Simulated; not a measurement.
**CSO under changes of volume**

One of the cells (25.353 Å³/atom); the others are scaled copies at fixed shape and fractional positions:

```
S O C
1.0
     3.29399    1.90179    2.02352
    -3.29399    1.90179    2.02352
     0.00000   -3.80357    2.02352
S O C
1 1 1
Direct
  0.54100 0.54100 0.54100
  0.99149 0.99149 0.99149
  0.79770 0.79770 0.79770
```

The cell comes from a database or a generator and needn't be the stable form of this composition.

```yaml
Program: an electronic-structure code
Functional: r2SCAN
Potentials_or_basis: built-in PAW
Cutoff: "500 eV (not typed: the program's choice for these potentials)"
k_mesh: 7 × 7 × 7
Occupations: fermi-dirac, width 0.05 eV
Spin: no spin polarisation
```

```csv
volume (Å³/atom),energy over the lowest point (meV/atom),pressure (GPa),gap on the mesh (eV),largest force (eV/Å)
23.831,?,?,?,?
24.338,0.83,1.0,5.47,1.058
24.845,0.00,-0.4,5.42,1.259
25.353,3.48,-1.7,5.37,1.590
25.860,10.86,-2.9,5.32,2.320
26.367,21.76,-4.0,5.27,3.002
26.874,35.87,-4.9,5.22,3.640
```

Problem. What does the run at 23.831 Å³/atom give?

Solution. Energy over the lowest point 6.41 meV/atom; pressure 2.6 GPa; gap on the mesh 5.53 eV; largest force 1.712 eV/Å.

Worked out: A Birch-Murnaghan fit of order 3 (a polynomial in V^(-2/3)) to the other rows has its minimum at 24.68 Å³/atom with B0 = V·E''(V) = 68 GPa and B' = 3.8 at fixed shape and positions, which overstates the stiffness. It gives 6.41 meV/atom at 23.831 Å³/atom, against the run's 6.41, and -dE/dV = 2.6 GPa, against 2.6. A straight line through the other rows of the gap, of slope -2.52 eV per unit of ln V, extrapolates to 5.52 eV, against the run's 5.53.

Energies are extrapolated to zero smearing.

Caveats: odd divisions of the mesh miss points on the zone boundary, where band edges often lie, so the gap on the mesh can be too wide; the PAW data sets come from PBE, with cores solved anew for the run's functional, which leaves a small shift of forces and pressure; forces of over 1 eV/Å show positions far from the minimum, so gaps and moduli don't describe the material at rest.

A mesh can miss the band edges.

Time and hardware: 7 timed runs behind this (r2SCAN single point; inputs of 3 atoms) took 9.7 to 12 s of wall time each (median 10 s), on 2 threads of Arm Neoverse N1. Launch command: `dft run input.yaml --threads 2 --pin off --max-ram 5632MiB --backend cpu --events-out ev --progress --plain --runs-dir out`. The hosts were shared with other jobs. The program was a development build.
